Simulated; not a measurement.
The system is MoS2.

```
Mo S
1.0
     1.58000    0.91221    6.15000
    -1.58000    0.91221    6.15000
     0.00000   -1.82443    6.15000
Mo S
1 2
Direct
  0.00000 0.00000 0.00000
  0.41700 0.41700 0.41700
  0.25000 0.25000 0.25000
```

Measurements of this composition are mostly on another form, of space group No. 194.

Base run:

* Program: an electronic-structure code
* Functional: r2SCAN
* Potentials or basis: all-electron LAPW, scalar-relativistic
* Cutoff: 246 eV
* Density cutoff: 982 eV
* Basis error allowed: 0.002 eV/atom
* k mesh: 10 × 10 × 10
* Occupations: fermi-dirac, width 0.05 eV
* Spin: no spin polarisation

Its results: band gap on the k mesh 1.06 eV, indirect (least direct gap 2.07 eV); pressure 4.2 GPa; largest force 0.363 eV/Å.

Task: The run is repeated on the same cell with these changes: functional from r2SCAN to PBE. What comes out?

Result: Band gap on the k mesh 0.96 eV, indirect (least direct gap 1.96 eV); pressure 5.4 GPa; largest force 0.522 eV/Å.

r2SCAN gives the wider gap, since meta-GGAs in the generalised Kohn-Sham scheme recover part of the derivative discontinuity.

A k mesh can miss the band edges.

Not every run made on this cell is shown here.

Wall time of the runs with 3 atoms in the input: PBE band structure, 51 s; r2SCAN band structure, 55 s. They ran on 2 threads of Arm Neoverse V2. This isn't a like-for-like benchmark. The hosts were shared with other jobs. The program was a development build.
